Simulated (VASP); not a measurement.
# Find the fault: Sn, optical spectrum of independent particles

Sn, I4_1/amd (no. 141), 2 atoms in the cell. PBE, independent-particle dielectric function; PAW potentials Sn_d (PBE set).

The run ends normally, but its results are wrong: intraband plasma frequency 0 in place of 9.244 eV; spectrum broadened by 0.3 eV (imaginary part of ε) off by up to 100 % of the largest value.

The input:

INCAR.step1:
```
PREC     = Accurate       # precision mode
ENCUT    = 280            # plane-wave cutoff, eV
ISMEAR   = 1              # smearing method
SIGMA    = 0.1            # smearing width, eV
EDIFF    = 1E-7           # SCF threshold, eV
LASPH    = True           # aspherical terms in the spheres
KPAR     = 4            
LWAVE    = False          # write WAVECAR
LCHARG   = True           # write CHGCAR
LMAXMIX  = 4              # l up to which the mixer works
```

INCAR.step2:
```
PREC     = Accurate       # precision mode
ENCUT    = 280            # plane-wave cutoff, eV
ISMEAR   = 0              # smearing method
SIGMA    = 0.3            # smearing width, eV
EDIFF    = 1E-6           # SCF threshold, eV
LASPH    = True           # aspherical terms in the spheres
KPAR     = 4            
LWAVE    = False          # write WAVECAR
LCHARG   = False          # write CHGCAR
LMAXMIX  = 4              # l up to which the mixer works
ICHARG   = 11             # starting density
LOPTICS  = True           # frequency-dependent dielectric function
NBANDS   = 26             # bands
NEDOS    = 3000           # points of the DOS
OMEGAMAX = 30           
CSHIFT   = 0.1          
LPEAD    = True          
```

KPOINTS.step1:
```
k-points
0
Gamma
  9 9 9
```

KPOINTS.step2:
```
Automatic mesh
0
Gamma
  8 8 8
  0 0 0
```

POSCAR:
```
Sn
1.0
   -2.9401404553      2.9401404553      1.5993019889
    2.9401404553     -2.9401404553      1.5993019889
    2.9401404553      2.9401404553     -1.5993019889
Sn
2
Direct
    0.0000000000      0.0000000000      0.0000000000
    0.7500000000      0.2500000000      0.5000000000
```

Commands (each step's output is kept before the next begins):
```
cat potpaw_PBE.64/Sn_d/POTCAR > POTCAR
cp INCAR.step1 INCAR
cp KPOINTS.step1 KPOINTS
mpirun -np 4 vasp_std > vasp.out
cp INCAR.step2 INCAR
cp KPOINTS.step2 KPOINTS
mpirun -np 4 vasp_std > vasp.out
```

## Answer

Cause: finite-difference derivatives on a metal. LPEAD takes derivatives of the filled bands as a whole, which works only if a gap parts them from the empty ones.

k mesh: 8 × 8 × 8 becomes 14 × 14 × 14.

Changes that mend it:
```
(step 2)
- LPEAD = True
```

The working inputs serve as the yardstick here. Their own meshes and cutoffs needn't be converged.

Cost: 3 timed runs behind this (inputs of 2 atoms) needed 23 s to 13 min of wall time each, on 4 MPI ranks of Intel Xeon Platinum 8259CL (Skylake/Cascade Lake). Of these: PBE relaxation, 13 min. The hosts were shared with other jobs.
